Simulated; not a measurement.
# SnO2 (R-3m): settings compared, part 2 of 2

## Step 3: Band structure, r2SCAN, spin-orbit coupling, no magnetisation

input.yaml reads:

```yaml
crystal:
  lattice:
    - [1.6170930752, 0.9336291223, 4.800592584]
    - [-1.6170930752, 0.9336291223, 4.800592584]
    - [0.0, -1.8672582446, 4.800592584]
  atoms:
    - { symbol: Sn, position: [0.5, 0.5, 0.5] }
    - { symbol: O, position: [0.76283, 0.76283, 0.76283] }
    - { symbol: O, position: [0.23717, 0.23717, 0.23717] }
hamiltonian:
  xc: r2scan
  pseudopotentials: { kind: paw_fr }
magnetization:
  noncollinear: true
  spin_orbit: true
kpoints:
  mp_grid: { grid: [7, 7, 7] }
  band_path:
    path:
      - [[0.0, 0.0, 0.0], [0.5, 0.0, 0.0], [0.5, 0.1918821804, -0.1918821804]]
      - [[0.8081178196, 0.5, 0.1918821804], [0.5, 0.5, 0.5], [0.0, 0.0, 0.0], [0.3459410902, 0.0, -0.3459410902]]
      - [[0.6540589098, 0.3459410902, 0.0], [0.5, 0.5, 0.0], [0.6540589098, 0.6540589098, 0.1918821804], [0.5, 0.5, 0.5]]
      - [[0.5, 0.0, 0.0], [0.8081178196, 0.3459410902, 0.3459410902]]
    npoints: 14
scf:
  occupations: { method: fermi_dirac, width: 0.05 }
  n_extra_bands: 7
output:
  forces: true
  stress: true
  eigenvalues: true
  fatbands: true
```

Potentials or basis: built-in PAW.

Run with:

```bash
> dft run input.yaml --threads 2 --pin off --max-ram 5632MiB --backend cpu --events-out ev --progress --plain --runs-dir out
```

The program printed:

```text
Warning: RAYON_NUM_THREADS=2 ignored (pool sized by the plan → 2); use --threads N
basis.fft_grid_basis auto: the FFT boxes are laid along the combinations [[1, 0, -1], [0, 1, -1], [0, 0, 1]] of the cell's own vectors, 3.234, 3.234 and 5.151 Å long. The dense box has 24×24×40 points. Along the cell's own vectors, as sized, it would have 40×40×40, 2.78 times as many. Of the 12 symmetry operations that the crystal satisfies within crystal.symmetry.tolerance (time reversal apart; of a slab, those that keep its plane) the dense box along the cell's own vectors carries 12, and the one as laid loses 8 of those. basis.fft_grid_basis: typed keeps the cell's own vectors: state it where this run's energies or levels are differenced outside the engine with another run's, or held beside a run that keeps those vectors.
scf.n_extra_bands = 7 over 26 filled bands (N_el = 26.0): the run solves 33 bands
Engine: dft, x86_64-unknown-linux-gnu
Pseudopotentials: kind: paw_fr
Pseudopotential: Sn, paw_fr, valence charge 14, recommended cutoff 500 eV (meta_gga), Sn.paw#standard-fr
Pseudopotential: O, paw_fr, valence charge 6, recommended cutoff 500 eV (meta_gga), O.paw#standard-fr
Functional definition: r2SCAN
  parameter k0 = 0.174
  parameter k1 = 0.065
  parameter a1 = 4.9479
  exchange = r2scan_x(k0 = k0, k1 = k1, a1 = a1)
  correlation = r2scan_c
non-collinear run that drives no moment, with spin-orbit: no starting moment large enough to seed its density (crystal.atoms[].spin), no starting occupations that ask for one, no magnetisation constraint and no magnetic field, so the semilocal B_xc is pinned to zero
Crystal: 3 atoms, lattice volume = 43.487 Å³
Basis set: ecut = 500 eV, 1091 PW (Γ), FFT grids on a1−a3, a2−a3, a3, exchange–correlation on 96×96×160 points (64 copies of the dense FFT grid, shifted against one another)
Bands: 33, of which v1, the nominal top of the filled ones, is band 26 counted from 1 (25 counted from 0)
Symmetry: 12 space group operations + 12 with time reversal
Magnetic group: BNS 166.98 (UNI 1328), of the structure as read, at distance tolerance 3.5e-5 Å
k-points: 44 of 343
Projection manifold: j_resolved (fully-relativistic pseudo-atomic orbitals)
Non-local potential: Sn, projectors of the file, l = 0: 2, l = 1: 4, l = 2: 4, l = 3: 4
Non-local potential: O, projectors of the file, l = 0: 2, l = 1: 4, l = 2: 2
PAW form: soft (Blöchl's): semilocal exchange-correlation on the pseudo side does not see the compensation charge
PAW frozen core: Sn, regenerated for the run's functional (the file was generated under x = pbe(κ = 0.804, μ = 0.2195149727645171), c = pbe(β = 0.06672455060314922))
PAW frozen core: O, regenerated for the run's functional (the file was generated under x = pbe(κ = 0.804, μ = 0.2195149727645171), c = pbe(β = 0.06672455060314922))
PAW one-centre angular grid: Sn, 590 points (default); XC on 273 of its mesh's 2787 points in the sphere
PAW one-centre angular grid: O, 302 points (default); XC on 160 Gauss nodes
Initial density: superposition of atomic densities (chi_scale 0.1, normalization cell, long waves kept (reshape's long-wave potential 0.10 eV rms))
Initial wavefunctions: pseudopotential atomic-orbital guess
Functional: x = r2scan, c = r2scan; τ floored in thin density (d = 2e-4 eV/Å³)
SCF iter   1: F=—  HF=-7165.428660 eV  |F-HF|=—  |Δ(HF+E_count)|=         —  Δρ=7.37e-2  dr2=1.77e0  dr2_τ=5.13e-2  dr2_m=0.00e0 (ungated)  ethr=3.10e-3  |M|=0.00e0 ∫|m|=0.00e0 μB  |m|>n=0.0e0 m-floor=0.0e0 τ_xc=0.0e0  β_m=0.30  ⟨swp⟩=8.2  Hψ=7981  notcnv=0  defer=7
preconditioner: auto → none  [insulator: Δε(μ)=2.671 eV  Ē_g=20.718 eV  σ=0.050 eV  W_gap=1.00  n_scr=14 (ndim 8)  ℏωp=28.7 eV  f_vac=0.078  D(μ)=0.00/eV (n_scr^D=0)  ε∞_Penn≈2.9]
SCF iter   2: F=—  HF=-7165.221800 eV  |F-HF|=—  |Δ(HF+E_count)|=   2.07e-1  Δρ=4.62e-2  dr2=5.14e-1  dr2_τ=7.13e-3  dr2_m=0.00e0 (ungated)  ethr=3.10e-3  |M|=0.00e0 ∫|m|=0.00e0 μB  |m|>n=0.0e0 m-floor=0.0e0 τ_xc=0.0e0  β_m=0.46  ⟨swp⟩=2.8  Hψ=2752  notcnv=0  defer=92
SCF iter   3: F=—  HF=-7165.241076 eV  |F-HF|=—  |Δ(HF+E_count)|=   1.93e-2  Δρ=1.37e-2  dr2=6.14e-2  dr2_τ=2.17e-3  dr2_m=0.00e0 (ungated)  ethr=1.98e-3  |M|=0.00e0 ∫|m|=0.00e0 μB  |m|>n=0.0e0 m-floor=0.0e0 τ_xc=0.0e0  β_m=0.49  ⟨swp⟩=3.2  Hψ=2732  notcnv=0  defer=92
SCF iter   4: F=—  HF=-7165.238146 eV  |F-HF|=—  |Δ(HF+E_count)|=   2.93e-3  Δρ=3.45e-3  dr2=2.14e-3  dr2_τ=9.35e-5  dr2_m=0.00e0 (ungated)  ethr=2.36e-4  |M|=0.00e0 ∫|m|=0.00e0 μB  |m|>n=0.0e0 m-floor=0.0e0 τ_xc=0.0e0  β_m=0.52  ⟨swp⟩=2.0  Hψ=2138  notcnv=0  defer=92
SCF iter   5: F=—  HF=-7165.238244 eV  |F-HF|=—  |Δ(HF+E_count)|=   9.77e-5  Δρ=4.53e-4  dr2=3.72e-5  dr2_τ=2.54e-6  dr2_m=0.00e0 (ungated)  ethr=8.23e-6  |M|=0.00e0 ∫|m|=0.00e0 μB  |m|>n=0.0e0 m-floor=0.0e0 τ_xc=0.0e0  β_m=0.58  ⟨swp⟩=2.2  Hψ=2110  notcnv=0  defer=92
SCF iter   6: F=—  HF=-7165.238270 eV  |F-HF|=—  |Δ(HF+E_count)|=   2.62e-5  Δρ=1.36e-4  dr2=2.18e-6  dr2_τ=2.02e-7  dr2_m=0.00e0 (ungated)  ethr=1.43e-7  |M|=0.00e0 ∫|m|=0.00e0 μB  |m|>n=0.0e0 m-floor=0.0e0 τ_xc=0.0e0  β_m=0.71  ⟨swp⟩=2.2  Hψ=2123  notcnv=0  defer=92
SCF iter   7: F=-7165.238274 eV  HF=-7165.238274 eV  |F-HF|=6.62e-9  |Δ(HF+E_count)|=   3.37e-6  Δρ=1.06e-5  dr2=3.09e-8  dr2_τ=1.18e-9  dr2_m=0.00e0 (ungated)  ethr=3.85e-10  |M|=0.00e0 ∫|m|=0.00e0 μB  |m|>n=0.0e0 m-floor=0.0e0 τ_xc=0.0e0  ⟨swp⟩=10.6  Hψ=8437  notcnv=0
SCF 1 converged in 7 iterations: F = -7165.238274 eV  dr2 = 3.09e-8
NSCF: frozen V_eff on 130 k-points
SCF converged after 7 iterations
Magnetization: |M| = 0.0000 μB,  M = (+0.0000, +0.0000, +0.0000) μB
Absolute magnetization: 0.0000 μB (∫|m|)
  site 0: m = (+0.0000, +0.0000, +0.0000) μB, |m| = 0.0000 μB  (R = 0.88 Å)
  site 1: m = (+0.0000, +0.0000, +0.0000) μB, |m| = 0.0000 μB  (R = 0.88 Å)
  site 2: m = (+0.0000, +0.0000, +0.0000) μB, |m| = 0.0000 μB  (R = 0.88 Å)
Free energy (F): -7165.238274 eV
Harris-Foulkes:  -7165.238274 eV  (|F-HF|=6.62e-9)
Internal energy: -7165.238274 eV  (E = F + TS)
E sigma→0 (E₀):  -7165.238274 eV
Fermi energy:    6.974146 eV
--- Per-component energies (eV) ---
  E_band       = -153.310069
  E_kinetic    = 538.627070
  E_local      = -1979.393258  (includes V_loc(G=0)·N_el)
  E_nonlocal   = 64.898649
  E_hartree    = 984.238800
  E_xc         = -517.716938
  E_vxc        = -311.167193  (∫ρ·V_xc dr)
  E_paw        = -4480.078128  (= ΣΔE_a)
  E_vpaw       = -454.807366  (= ΣTr[D̂ρ^β])
  E_aug_tail   = 0.001997  (compensation charges beyond the density's cutoff)
  E_vtau       = 20.050982  (kinetic-family band-sum trace: ∫τ·v_τ [+ j·A + Jᵃ·Aᵃ] dr)
  E_ewald      = -1776.498197
  E_core_change = 0.681731  (= ΣΔE_core)
  E_smearing   = -0.000000  (= −TS)
  E_closure    = 0.000000  (closes the sum)
  Σ components = -7165.238274   (vs F -7165.238274, Δ=0.00e0)
--- Forces (eV/Å), atoms counted from 1 ---
  atom   1  Sn     0.00000000     0.00000000    -0.00000000
  atom   2  O      0.00000000     0.00000000     0.63232721
  atom   3  O     -0.00000000    -0.00000000    -0.63232721
  max |Σ_I F_I| component: 1.11e-16 eV/Å
--- Stress (GPa, compression-positive) ---
       -7.756823       0.000000      -0.000000
       -0.000000      -7.756823       0.000000
       -0.000000       0.000000      -6.112748
  P = ⅓ Tr σ = -7.2088 GPa (-72.088 kbar)
--- Band table (eV; the first three rows and the last of 44) ---
  k-point 0: bands = ["-15.3232", "-15.3232", "-15.2617", "-15.2617", "-14.4139", "-14.4139", "-14.2446", "-14.2446", "-14.1458", "-14.1458", "-13.0803", "-13.0803", "-11.4497", "-11.4497", "1.7697", "1.7697", "4.3674", "4.3674", "4.4539", "4.4539", "4.7778", "4.7778", "4.7906", "4.7906", "5.5480", "5.5480", "8.0978", "8.0978", "12.0489", "12.0489", "17.2825", "17.2825", "17.9199"]
  k-point 1: bands = ["-15.3472", "-15.3472", "-15.2672", "-15.2672", "-14.4464", "-14.4464", "-14.2435", "-14.2435", "-14.1807", "-14.1807", "-12.9600", "-12.9600", "-11.1367", "-11.1367", "1.5240", "1.5240", "3.4723", "3.4723", "3.9565", "3.9565", "4.3367", "4.3367", "4.9631", "4.9631", "5.6096", "5.6096", "9.2076", "9.2076", "12.8152", "12.8152", "16.0359", "16.0359", "18.0272"]
  k-point 2: bands = ["-15.5464", "-15.5464", "-15.2286", "-15.2286", "-14.4992", "-14.4992", "-14.2293", "-14.2293", "-14.1308", "-14.1308", "-12.5724", "-12.5724", "-10.5747", "-10.5747", "0.5476", "0.5476", "2.4054", "2.4054", "3.2627", "3.2627", "3.9008", "3.9008", "5.0681", "5.0681", "5.4731", "5.4731", "10.8758", "10.8758", "13.8810", "13.8810", "15.4020", "15.4020", "18.7137"]
  k-point 43: bands = ["-15.3485", "-15.3485", "-15.2676", "-15.2676", "-14.4472", "-14.4472", "-14.2435", "-14.2435", "-14.1808", "-14.1808", "-12.8692", "-12.8692", "-11.2544", "-11.2544", "1.6138", "1.6138", "3.5148", "3.5148", "3.8981", "3.8981", "4.4173", "4.4173", "5.0169", "5.0169", "5.0603", "5.0603", "10.0179", "10.0179", "12.5857", "12.5857", "16.7633", "16.7633", "18.2151"]
```

Wall time 67 s (2 threads of Intel Xeon at 2.70GHz, shared host); peak memory 0.64 GiB.

What came out:

| Property | Result |
| --- | --- |
| Free energy | -7165.2383 eV |
| Pressure | -7.2 GPa |
| Largest force | 0.632 eV/Å |
| Band gap on the k mesh | 2.45 eV, indirect (least direct gap 2.55 eV) |
| Band gap along the path | 2.44 eV, indirect (least direct gap 2.55 eV) |

Forces on the atoms (eV/Å):
```
Sn   0.000  0.000  0.000
O    0.000  0.000  0.632
O    0.000  0.000 -0.632
```

Levels at the corners of the path, in eV from the valence-band top:
```tsv
point	band 24	band 25	band 26	band 27	band 28	band 29
Γ	-0.87	-0.11	-0.11	2.44	2.44	6.39
L	-0.57	-0.56	-0.56	5.99	5.99	8.46
B1	-0.29	-0.28	-0.28	6.69	6.69	10.13
B	-0.29	-0.28	-0.28	6.69	6.69	10.13
Z	-0.83	-0.82	-0.82	3.69	3.69	6.26
Γ	-0.87	-0.11	-0.11	2.44	2.44	6.39
X	-0.30	-0.28	-0.28	6.72	6.72	10.15
Q	-0.30	-0.28	-0.28	6.72	6.72	10.15
F	-0.42	-0.02	-0.02	5.71	5.71	7.64
P1	-0.46	-0.21	-0.21	5.77	5.77	7.90
Z	-0.83	-0.82	-0.82	3.69	3.69	6.26
L	-0.57	-0.56	-0.56	5.99	5.99	8.46
P	-0.46	-0.21	-0.21	5.77	5.77	7.90
```

Caveat: the PAW data sets come from PBE, with cores solved anew for the run's functional, which leaves a small shift of forces and pressure.
